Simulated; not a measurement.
Deforming CsH

```
Cs H
1.0
     0.00000    3.18800    3.18800
     3.18800    0.00000    3.18800
     3.18800    3.18800    0.00000
Cs H
1 1
Direct
  0.00000 0.00000 0.00000
  0.50000 0.50000 0.50000
```

Atoms are numbered in the order listed.

The cell is COD entry 9008622, as deposited and not checked against the literature; nothing was relaxed.

Spin–orbit coupling is left out, though it moves levels of the heavy atoms by tenths of an eV or more.

Level of theory: DFT, PBEsol, all-electron PAW with datasets made for the crystal, scalar-relativistic.

Sampling and basis: a Γ-centred 8×8×8 k mesh, Fermi–Dirac smearing of 0.03 eV, cutoff 180 eV (chosen by the program for this cell), no spin polarisation.

The unchanged cell is at -0.52 GPa.

x, y and z are the Cartesian axes of the cell as listed; fractional coordinates follow a strain, and an engineering shear is twice the off-diagonal strain component.

Vzz stands for the principal value of largest size of the field-gradient tensor, whatever its axis.

No spin–orbit coupling: at heavy atoms the gradients can be off by tens of per cent for that reason.

Task: One change gave: energy change under 1 meV/atom; stress change (xx, yy, zz, yz, xz, xy) 0.00, 0.00, 0.00, -0.12, -0.12, -0.12 GPa, compression positive; Vzz in 10²¹ V/m²: Cs1 0 → -1.42 (η = 0.00), H2 0 → 0 (under 0.004); gap on the k mesh 2.15 → 2.12 eV. Which change was it?
A. equal xy, yz and zx engineering shear strains of -1 %
B. equal xy, yz and zx engineering shear strains of +2 %
C. equal xy, yz and zx engineering shear strains of +1 %
D. equal xy, yz and zx engineering shear strains of -2 %

Result: B. For equal xy, yz and zx engineering shear strains of -2 %: energy change under 1 meV/atom; stress change (xx, yy, zz, yz, xz, xy) 0.00, 0.00, 0.00, 0.10, 0.10, 0.10 GPa, compression positive; Vzz in 10²¹ V/m²: Cs1 0 → 1.36 (η = 0.00), H2 0 → 0 (under 0.004); gap on the k mesh 2.15 → 2.13 eV. For equal xy, yz and zx engineering shear strains of -1 %: energy change under 1 meV/atom; stress change (xx, yy, zz, yz, xz, xy) 0.00, 0.00, 0.00, 0.05, 0.05, 0.05 GPa, compression positive; Vzz in 10²¹ V/m²: Cs1 0 → 0.69 (η = 0.00), H2 0 → 0 (under 0.004); gap on the k mesh 2.15 → 2.14 eV. For equal xy, yz and zx engineering shear strains of +1 %: energy change under 1 meV/atom; stress change (xx, yy, zz, yz, xz, xy) 0.00, 0.00, 0.00, -0.06, -0.06, -0.06 GPa, compression positive; Vzz in 10²¹ V/m²: Cs1 0 → -0.70 (η = 0.00), H2 0 → 0 (under 0.004); gap on the k mesh 2.15 → 2.14 eV.

Timing: 5 timed runs behind this (inputs of 2 atoms) needed 4.2 to 6 s of wall time each (median 4.2 s), on one thread of Arm Neoverse V2 or Intel Xeon 6975P-C (Granite Rapids). Launch command: `dft run input.yaml --threads 1 --pin off --max-ram 3072MiB --backend cpu --events-out ev --progress --plain --runs-dir out`. The hosts were shared, and the program was a development build.
